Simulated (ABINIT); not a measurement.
# TaCuN2 (R-3m) in ABINIT: band structure with r2SCAN

Aim: the band structure of TaCuN2 with r2SCAN.

Everything below comes from runs of ABINIT 10.8.3 (patched build). Logs are shortened: lines on timing, memory, paths and dates and some standing lists are left out, and cuts for length are marked. The log counts tension as positive stress, the text compression.

### Step 1. The crystal as given

It takes space group R-3m (No. 166, trigonal). Conventional cell: a = 3.136 Å, b = 3.136 Å, c = 17.438 Å, α = 90.00°, β = 90.00°, γ = 120.00°. Around Ta (site symmetry -3m) lie 6 N at 1.99 Å. Cu (site symmetry -3m) is surrounded by 2 N at 2.08 Å. N (site symmetry 3m) has 3 Ta at 1.99 Å and 1 Cu at 2.08 Å as nearest neighbours.

### Step 2. Band structure, r2SCAN

Contents of run.abi:

```
# Datasets: ground state, then fixed potential
ndtset 2

# Pseudopotentials
pp_dirpath "./"
pseudos "Ta.GGA_PBE-JTH.xml, Cu.GGA_PBE-JTH.xml, N.GGA_PBE-JTH.xml"

# Structure
acell 3*1.0
rprim
     2.9630905634     1.7107411344    10.9843480538
    -2.9630905634     1.7107411344    10.9843480538
     0.0000000000    -3.4214822689    10.9843480538
ntypat 3
znucl 73 29 7
natom 4
typat 1 2 3 3
xred
     0.5000000000     0.5000000000     0.5000000000
     0.0000000000     0.0000000000     0.0000000000
     0.8810000000     0.8810000000     0.8810000000
     0.1190000000     0.1190000000     0.1190000000

# Plane-wave basis
ecut 31.0
pawecutdg 53.0

# Exchange and correlation
ixc -497498
usekden 1
pawxcdev 0

# Bands and occupations
occopt 3
tsmear 0.05 eV

# SCF cycle
nstep 100

# Output
iomode 3
prtwf 0
prteig 0
prtebands 0
enunit 1
prtden1 1
prtkden1 1

# Dataset 1
kptopt1 1
ngkpt1 8 8 8
nshiftk1 1
shiftk1 0.0 0.0 0.0
nband1 26
tolvrs1 1.0e-7

# Dataset 2: bands along G-L-B1
iscf2 -2
getden2 1
getkden2 1
nband2 32
nbdbuf2 4
tolwfr2 1.0e-11
kptopt2 -2
ndivsm2 8
prteig2 1
kptbounds2
     0.0000000000     0.0000000000     0.0000000000
     0.5000000000     0.0000000000     0.0000000000
     0.5000000000     0.1828373646    -0.1828373646
```

Potentials or basis: JTH PAW PBE v2.0.

Run with:

```
$ mpirun --bind-to none -np 4 abinit run.abi > log 2>&1
```

run.abo:

```text
.Version 10.8.3 of ABINIT
 DATASET    1 : space group R-3 m (#166); Bravais hR (rhombohedral)
================================================================================
 Values of the parameters that define the memory need for DATASET  1.
     intxc =       0    ionmov =       0      iscf =      17    lmnmax =      18
     lnmax =       6     mgfft =      60  mpssoang =       3    mqgrid =    3001
     natom =       4  nloc_mem =       2    nspden =       1   nspinor =       1
    nsppol =       1      nsym =      12    n1xccc =       1    ntypat =       3
    occopt =       3   xclevel =       2
       mpw =        2784          nfft =      216000          nkpt =          65
Pmy_natom=         1
 PAW method is used; the additional fine FFT grid is defined by:
   mgfftf=        80    nfftf =    512000
================================================================================
================================================================================

 DATASET    2 : space group R-3 m (#166); Bravais hR (rhombohedral)
================================================================================
 Values of the parameters that define the memory need for DATASET  2.
     intxc =       0    ionmov =       0      iscf =      -2    lmnmax =      18
     lnmax =       6     mgfft =      60  mpssoang =       3    mqgrid =    3001
     natom =       4  nloc_mem =       2    nspden =       1   nspinor =       1
    nsppol =       1      nsym =      12    n1xccc =       1    ntypat =       3
    occopt =       3   xclevel =       2
       mpw =        2786          nfft =      216000          nkpt =          22
Pmy_natom=         1
 PAW method is used; the additional fine FFT grid is defined by:
   mgfftf=        80    nfftf =    512000
================================================================================
================================================================================

--------------------------------------------------------------------------------
------------- Echo of variables that govern the present computation ------------
--------------------------------------------------------------------------------
 -outvars: echo values of preprocessed input variables --------
            acell      1.0000000000E+00  1.0000000000E+00  1.0000000000E+00 Bohr
              amu      1.80947900E+02  6.35460000E+01  1.40067400E+01
             ecut      3.10000000E+01 Hartree
           enunit           1
           getden1          0
           getden2          1
          getkden1          0
          getkden2          1
             iscf1         17
             iscf2         -2
                       outvar_i_n : Printing only first  50 k-points.
              ixc     -497498
           jdtset        1    2
                       outvar_i_n : Printing only first  50 k-points.
           kptopt1          1
           kptopt2         -2
         kptrlatt        8    0    0      0    8    0      0    0    8
          kptrlen1     4.74094490E+01
          kptrlen2     3.00000000E+01
            natom           4
            nband1         26
            nband2         32
           nbdbuf1          0
           nbdbuf2          4
           ndtset           2
           ndivsm1          0
           ndivsm2          8
            ngfft          60      60      60
          ngfftdg          80      80      80
             nkpt1         65
             nkpt2         22
            nstep         100
             nsym          12
           ntypat           3
                       prtocc : prtvol=0, do not print more k-points.
           occopt           3
        pawecutdg      5.30000000E+01 Hartree
         pawxcdev           0
        prtebands           0
           prteig1          0
           prteig2          1
          prtkden           1
            prtwf           0
            rprim      2.9630905634E+00  1.7107411344E+00  1.0984348054E+01
                      -2.9630905634E+00  1.7107411344E+00  1.0984348054E+01
                       0.0000000000E+00 -3.4214822689E+00  1.0984348054E+01
           shiftk1     0.00000000E+00  0.00000000E+00  0.00000000E+00
           shiftk2     5.00000000E-01  5.00000000E-01  5.00000000E-01
          spgroup         166
           tolvrs1     1.00000000E-07
           tolvrs2     0.00000000E+00
           tolwfr1     0.00000000E+00
           tolwfr2     1.00000000E-11
           tsmear      1.83746611E-03 Hartree
            typat      1  2  3  3
          usekden           1
           useylm           1
                       outvars : Printing only first  50 k-points.
           xangst      0.0000000000E+00 -2.6458762210E-11  8.7189999941E+00
                       0.0000000000E+00  0.0000000000E+00  0.0000000000E+00
                       5.4651354759E-17 -4.6620282441E-11  1.5362877990E+01
                       2.5859488834E-17 -6.2971874762E-12  2.0751219986E+00
            xcart      0.0000000000E+00 -4.9999814207E-11  1.6476522081E+01
                       0.0000000000E+00  0.0000000000E+00  0.0000000000E+00
                       1.0327609290E-16 -8.8099565726E-11  2.9031631906E+01
[... 298 lines left out ...]
  3.1010E-01  4.4101E-01  5.3827E-01  5.4614E-01  5.4614E-01  5.9033E-01
  7.2584E-01  7.2585E-01
[... 217 lines left out ...]
  6.6784E-02  9.8107E-02  1.0775E-01  1.7568E-01  2.8395E-01  3.0193E-01
  3.0684E-01  3.2194E-01  4.1258E-01  4.7830E-01  4.8321E-01  5.6294E-01
  6.2233E-01  6.9366E-01
 Non-SCF case, kpt   22 (  0.50000  0.18284 -0.18284), residuals and eigenvalues=
  9.03E-12  3.94E-12  4.89E-12  3.55E-12  7.42E-12  2.02E-12  7.19E-12  7.22E-12
  5.06E-12  9.92E-12  8.65E-12  6.34E-12  4.72E-12  8.09E-12  5.81E-12  6.91E-12
  4.75E-12  3.74E-12  6.29E-12  6.31E-12  3.09E-12  3.70E-12  2.78E-12  8.79E-12
  5.46E-12  9.22E-12  3.71E-12  2.89E-12  9.48E-12  3.18E-11  3.44E-08  5.83E-05
 -4.1164E+00 -2.4972E+00 -2.4926E+00 -2.4925E+00 -2.4509E+00 -1.2103E+00
 -1.2074E+00 -1.1967E+00 -4.2578E-01 -4.1632E-01 -8.6680E-02 -8.2620E-02
 -6.0989E-02 -1.5701E-02  1.5868E-02  3.6123E-02  5.6384E-02  6.2636E-02
  6.5703E-02  9.7415E-02  1.0616E-01  1.7971E-01  2.8089E-01  2.9520E-01
  2.9624E-01  3.3575E-01  4.1613E-01  4.8072E-01  4.8127E-01  5.7074E-01
  6.2049E-01  6.9658E-01

Result for kinetic energy density :

--------------------------------------------------------------------------------
 Total kinetic energy density [Ha/Bohr^3]
)     Maximum=    2.6940E+00  at reduced coord.    0.8750    0.8750    0.8875
)     Minimum=    2.8322E-03  at reduced coord.    0.2875    0.2875    0.2750
   Integrated=    2.8952E+01
--------------------------------------------------------------------------------

--- !ResultsGS
iteration_state: {dtset: 2, }
comment   : Summary of ground state results
lattice_vectors:
- [  2.9630906,   1.7107411,  10.9843481, ]
- [ -2.9630906,   1.7107411,  10.9843481, ]
- [  0.0000000,  -3.4214823,  10.9843481, ]
lattice_lengths: [  11.50489,   11.50489,   11.50489, ]
lattice_angles: [ 29.850,  29.850,  29.850, ] # degrees, (23, 13, 12)
lattice_volume:   3.3408329E+02
convergence: {deltae:  0.000E+00, res2:  0.000E+00, residm:  9.951E-12, diffor:  0.000E+00, }
etotal    :  -2.29830629E+02
entropy   :   0.00000000E+00
fermie    :   1.49348009E-01
cartesian_stress_tensor: null
pressure_GPa: null
xred      :
- [  5.0000E-01,   5.0000E-01,   5.0000E-01, Ta]
- [  0.0000E+00,   0.0000E+00,   0.0000E+00, Cu]
- [  8.8100E-01,   8.8100E-01,   8.8100E-01,  N]
- [  1.1900E-01,   1.1900E-01,   1.1900E-01,  N]
cartesian_forces: null
force_length_stats: {min: null, max: null, mean: null, }
...

 Integrated electronic density in atomic spheres:
 ------------------------------------------------
 Atom  Sphere_radius  Integrated_density
    1        2.41973         10.97705800
    2        2.00090         17.28811730
    3        1.20497          2.65470557
    4        1.20497          2.65470557

================================================================================

 ----iterations are completed or convergence reached----

 Mean square residual over all n,k,spin=   57.115E-13; max=  99.506E-13
 reduced coordinates (array xred) for    4 atoms
       0.500000000000      0.500000000000      0.500000000000
       0.000000000000      0.000000000000      0.000000000000
       0.881000000000      0.881000000000      0.881000000000
       0.119000000000      0.119000000000      0.119000000000

 cartesian coordinates (angstrom) at end:
    1      0.00000000000000    -0.00000000002646     8.71899999413145
    2      0.00000000000000     0.00000000000000     0.00000000000000
    3      0.00000000000000    -0.00000000004662    15.36287798965961
    4      0.00000000000000    -0.00000000000630     2.07512199860328
 length scales=  1.000000000000  1.000000000000  1.000000000000 bohr
              =  0.529177210544  0.529177210544  0.529177210544 angstroms
 Eigenvalues (   eV  ) for nkpt=  22  k points:
 kpt#   1, nband= 32, wtk=  1.00000, kpt=  0.0000  0.0000  0.0000 (reduced coord)
-112.01370  -67.95306  -67.82145  -67.82145  -66.73797  -32.71115  -32.35302  -32.35302
 -14.16740  -10.12262   -3.78614   -3.28335   -3.28335    0.36491    1.00328    1.58334
   1.58334    1.81498    1.81498    2.97295    2.97295    5.20529    5.44774    5.44774
   8.43833   12.00042   14.64703   14.86129   14.86129   16.06362   19.75123   19.75151
 kpt#   2, nband= 32, wtk=  1.00000, kpt=  0.0385  0.0000  0.0000 (reduced coord)
-112.01370  -67.95306  -67.82153  -67.82148  -66.73737  -32.70927  -32.36528  -32.35551
 -14.12980  -10.15873   -3.75783   -3.26969   -3.25456    0.37062    1.04903    1.57812
   1.58904    1.80964    1.81324    2.83598    2.88944    5.22163    5.53467    5.54936
   8.45004   11.94915   14.49386   14.80859   15.10333   16.07665   19.42076   19.56243
 kpt#   3, nband= 32, wtk=  1.00000, kpt=  0.0769  0.0000  0.0000 (reduced coord)
-112.01368  -67.95301  -67.82175  -67.82154  -66.73561  -32.70373  -32.40118  -32.36281
 -14.01892  -10.26228   -3.67358   -3.22983   -3.16935    0.38277    1.16863    1.56263
   1.60548    1.79545    1.80682    2.50734    2.67912    5.25989    5.74414    5.81380
   8.47857   11.79779   14.37954   14.66230   15.44330   16.15450   18.52992   19.11371
 kpt#   4, nband= 32, wtk=  1.00000, kpt=  0.1154  0.0000  0.0000 (reduced coord)
-112.01366  -67.95297  -67.82216  -67.82163  -66.73279  -32.69488  -32.45816  -32.37449
[... 79 lines left out ...]
-112.01332  -67.95244  -67.82596  -67.82494  -66.69197  -32.96624  -32.81398  -32.56423
 -11.62846  -11.30403   -2.54484   -2.12457   -1.50869   -0.63844    0.59751    0.85466
   1.53695    1.67621    1.86822    2.62277    3.03252    4.74935    7.47860    8.26641
   8.45054    8.92320   11.25450   13.01413   13.22534   15.12073   16.81639   19.08303
 kpt#  21, nband= 32, wtk=  1.00000, kpt=  0.5000  0.1600 -0.1600 (reduced coord)
-112.01332  -67.95243  -67.82559  -67.82537  -66.69152  -32.91234  -32.87872  -32.56291
 -11.45661  -11.45329   -2.24326   -2.17777   -1.83503   -0.53485    0.54830    0.92412
   1.59280    1.63084    1.81728    2.66963    2.93213    4.78057    7.72669    8.21585
   8.34963    8.76057   11.22678   13.01509   13.14882   15.31833   16.93459   18.87544
 kpt#  22, nband= 32, wtk=  1.00000, kpt=  0.5000  0.1828 -0.1828 (reduced coord)
-112.01332  -67.95243  -67.82574  -67.82522  -66.69166  -32.93258  -32.85512  -32.56333
 -11.58599  -11.32856   -2.35869   -2.24822   -1.65959   -0.42725    0.43180    0.98295
   1.53429    1.70441    1.78786    2.65078    2.88883    4.89024    7.64343    8.03289
   8.06106    9.13624   11.32353   13.08099   13.09609   15.53076   16.88442   18.95489

== END DATASET(S) ==============================================================
================================================================================

 -outvars: echo values of variables after computation  --------
            acell      1.0000000000E+00  1.0000000000E+00  1.0000000000E+00 Bohr
           etotal1    -2.2983062930E+02
            fcart1     2.0816681712E-17  7.7546108113E-18 -6.9388939039E-18
                       2.0816681712E-17  7.7546108113E-18 -6.9388939039E-18
                      -7.0442983150E-17 -4.1755474705E-17  1.2876677671E-01
                       2.8809619726E-17  2.6246253082E-17 -1.2876677671E-01
            rprim      2.9630905634E+00  1.7107411344E+00  1.0984348054E+01
                      -2.9630905634E+00  1.7107411344E+00  1.0984348054E+01
                       0.0000000000E+00 -3.4214822689E+00  1.0984348054E+01
           strten1    -1.0678892241E-03 -1.0678892252E-03 -3.3239690112E-04
                       1.3413875197E-13  0.0000000000E+00  0.0000000000E+00
           xangst      0.0000000000E+00 -2.6458762210E-11  8.7189999941E+00
                       0.0000000000E+00  0.0000000000E+00  0.0000000000E+00
                       5.4651354759E-17 -4.6620282441E-11  1.5362877990E+01
                       2.5859488834E-17 -6.2971874762E-12  2.0751219986E+00
             xred      5.0000000000E-01  5.0000000000E-01  5.0000000000E-01
                       0.0000000000E+00  0.0000000000E+00  0.0000000000E+00
                       8.8100000000E-01  8.8100000000E-01  8.8100000000E-01
                       1.1900000000E-01  1.1900000000E-01  1.1900000000E-01
 Calculation completed.
```

It took 20 min on 4 MPI ranks of AMD EPYC 7R43 (Zen 3), shared host; peak memory 1.7 GiB.

Results:

```
Free energy                                           : -6254.0100 eV
Pressure                                              : 24.2 GPa
Largest force                                         : 6.621 eV/Å
Band gap on the k mesh                                : 1.29 eV, indirect (least direct gap 1.65 eV)
Band gap along the path                               : 1.56 eV, indirect (least direct gap 1.64 eV)
Valence electrons inside the program's atomic spheres : Ta 10.98; Cu 17.29; N 2.65
```

Forces on the atoms (eV/Å):
```
Ta   0.000  0.000  0.000
Cu   0.000  0.000  0.000
N    0.000  0.000  6.621
N    0.000  0.000 -6.621
```

Stress tensor (GPa, compression positive):
```
31.42  0.00  0.00
 0.00 31.42  0.00
 0.00  0.00  9.78
```

Levels at the corners of the path, in eV from the valence-band top:
```tsv
point	band 19	band 20	band 21	band 22	band 23	band 24
Γ	-1.38	-0.22	-0.22	2.01	2.25	2.25
L	-0.82	-0.81	0.00	1.65	3.92	4.16
B1	-1.41	-0.54	-0.30	1.70	4.45	4.84
```

Caveat: totals of a meta-GGA on PAW files have another zero than those of a GGA; the PAW data sets were made with another functional, which shifts forces and pressure a little; spin-orbit coupling is left out, which moves the levels of the heavy elements.
